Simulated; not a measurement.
## CdTe: frozen-core PAW against all-electron methods

```
CELL_PARAMETERS angstrom
4.62467 0.06937 0.06937
-2.25226 3.97040 0.02539
0.15750 0.15750 10.49998
ATOMIC_POSITIONS crystal
Cd 0.00000 0.49363 0.66667
Cd 0.50637 0.50637 0.00000
Cd 0.49363 0.00000 0.33333
Te 0.00000 0.49712 0.16667
Te 0.50288 0.50288 0.50000
Te 0.49712 0.00000 0.83333
```

Atoms are numbered in the order listed.

Conventional cell: a = 4.565 Å, b = 4.626 Å, c = 10.502 Å, α = 91.73°, β = 90.64°, γ = 118.70°. Around Cd (atom 1) lie 4 Te at 2.85 to 2.99 Å. Around Cd (atom 2) lie 4 Te at 2.86 to 2.93 Å. Cd (atom 3) has 4 Te at 2.87 to 2.97 Å as nearest neighbours. Around Te (atom 4) lie 4 Cd at 2.86 to 2.97 Å. Around Te (atom 5) lie 4 Cd at 2.85 to 2.95 Å. Te (atom 6) has 4 Cd at 2.86 to 2.99 Å as nearest neighbours.

The cell is the one relaxed in the Materials Project (mp-1492), not relaxed further here; entries there can be hypothetical. The listed cell was then made from it by scaling, straining or moving an atom.

No spin–orbit coupling, which matters for the heavy atoms here.

Levels of theory: DFT, PBEsol, PAW with the program's default frozen-core files, scalar-relativistic; DFT, PBEsol, all-electron PAW with datasets made for the crystal, scalar-relativistic; DFT, PBEsol, all-electron LAPW, scalar-relativistic.

For PAW: a Γ-centred 9×9×4 k mesh, Fermi–Dirac smearing of 0.03 eV, cutoff 420 eV, no spin polarisation; the PAW files were made with PBE, and the program remakes their frozen cores for this functional. The crystal-made all-electron datasets (AE datasets) take a cutoff of 240 eV at this cell. LAPW targets a basis error of 0.5 meV/atom. The runs share mesh, smearing and spin set-up. Plane-wave (PAW) pressures include the program's estimate of the Pulay term.

Stress and pressure are positive in compression.

The change that made this cell: equal xy, yz and zx engineering shear strains of +3 %.

No spin–orbit coupling: at heavy atoms the gradients can be off by tens of per cent for that reason.

In a metal, gradients converge slowly with the k mesh: the values move by tens of per cent from one mesh to another, at times in sign, so only the comparison on one mesh counts.

| quantity | PAW | AE datasets | LAPW |
| --- | --- | --- | --- |
| pressure (GPa) | -2.55 | -2.55 | -2.55 |
| stress xx (GPa) | -2.47 | -2.46 | -2.46 |
| stress yy (GPa) | -2.45 | -2.44 | -2.44 |
| stress zz (GPa) | -2.75 | -2.74 | -2.74 |
| stress yz (GPa) | -0.70 | -0.70 | -0.70 |
| stress xz (GPa) | -0.69 | -0.69 | -0.69 |
| stress xy (GPa) | -0.57 | -0.57 | -0.57 |
| force on Cd1, z (eV/Å) | 0.052 | 0.052 | 0.052 |
| force on Cd2, x (eV/Å) | 0.173 | 0.173 | 0.173 |
| force on Cd3, y (eV/Å) | -0.114 | -0.114 | -0.114 |
| force on Te4, y (eV/Å) | 0.140 | 0.140 | 0.140 |
| largest principal field gradient Vzz at Cd2 (10²¹ V/m²) | 6.54 | 6.64 | – |
| largest principal field gradient Vzz at Cd3 (10²¹ V/m²) | 6.82 | 6.93 | – |
| largest principal field gradient Vzz at Te4 (10²¹ V/m²) | -14.94 | -14.77 | – |
| largest principal field gradient Vzz at Te5 (10²¹ V/m²) | -12.78 | -12.63 | – |

PAW's pressure differs from the LAPW value by about 0.01 GPa or less. Datasets made for the crystal and LAPW share parts of one code, so their agreement isn't an independent check.

Run times: 3 timed runs behind this (inputs of 6 atoms) needed 83 s to 15 min of wall time each, on 2 threads of Arm Neoverse V1. Launch command: `dft run input.yaml --threads 2 --pin off --max-ram 8192MiB --backend cpu --events-out ev --progress --plain --runs-dir out`. The hosts were shared, so the times are rough. The program was a development build.
